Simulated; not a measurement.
## Calculated 91Zr NMR of the central transition for ZrO2

Cell: a Materials Project structure (computed, not necessarily an observed phase), taken as it stands.

```cif
data_ZrO2
_symmetry_space_group_name_H-M 'Pbca'
_symmetry_Int_Tables_number 61
_cell_length_a 5.0981
_cell_length_b 10.0931
_cell_length_c 5.2714
_cell_angle_alpha 90.000
_cell_angle_beta 90.000
_cell_angle_gamma 90.000
loop_
_atom_site_label
_atom_site_type_symbol
_atom_site_symmetry_multiplicity
_atom_site_Wyckoff_symbol
_atom_site_fract_x
_atom_site_fract_y
_atom_site_fract_z
Zr Zr 8 c 0.7531 0.3845 0.9659
O9 O 8 c 0.6278 0.2899 0.6253
O17 O 8 c 0.9975 0.4776 0.2612
```

One atom of each set is listed.

Computed with an electronic-structure code: DFT, PBE, plane waves and PAW (field gradients read without the response of the frozen cores, which leaves them typically 4 to 6 % off), scalar-relativistic, 420 eV cutoff, Γ-centred 5×3×4 k-points, Fermi–Dirac smearing 0.02 eV.

91Zr has I = 5/2 and Q = -176.0 mb (Pyykkö 2018); at 35.2 T its Larmor frequency is ν₀ = 139.9 MHz. Only the quadrupole interaction is simulated: positions count from each site's isotropic chemical shift, and shift anisotropy, dipolar and J coupling are left out.

Question: Simulate the second-order pattern (static powder, Gaussian broadening 5 kHz) of site Zr (7 O at 2.05–2.23 Å).

Answer: The calculation gives C_Q = -21.1 MHz and η = 0.14, so ν_Q = 3.17 MHz and the centre of gravity lies at -138 ppm (-19.3 kHz).

```
offset (kHz)  height
       -79.1       0
       -73.7      23
       -68.3      63
       -62.8      76
       -57.4     100
       -52.0      95
       -46.6      71
       -41.1      62
       -35.7      56
       -30.3      53
       -24.9      50
       -19.4      49
       -14.0      48
        -8.6      48
        -3.2      47
         2.3      40
         7.7      39
        13.1      43
        18.5      48
        23.9      58
        29.4      85
        34.8      90
        40.2      26
        45.6       0
```

Without spin–orbit coupling (the program notes it for Zr) the gradients can shift by some per cent, and by up to a factor of two, as the program warns.

The run behind this (24 atoms in its input) took 35 s of wall time on one thread of Intel Xeon 6975P-C (Granite Rapids), with a peak memory of 0.82 GiB. Launch command: `dft run input.yaml --threads 1 --pin off --max-ram 3072MiB --backend cpu --events-out ev --progress --plain --runs-dir out`. The host was shared with other jobs. The program was a development build.
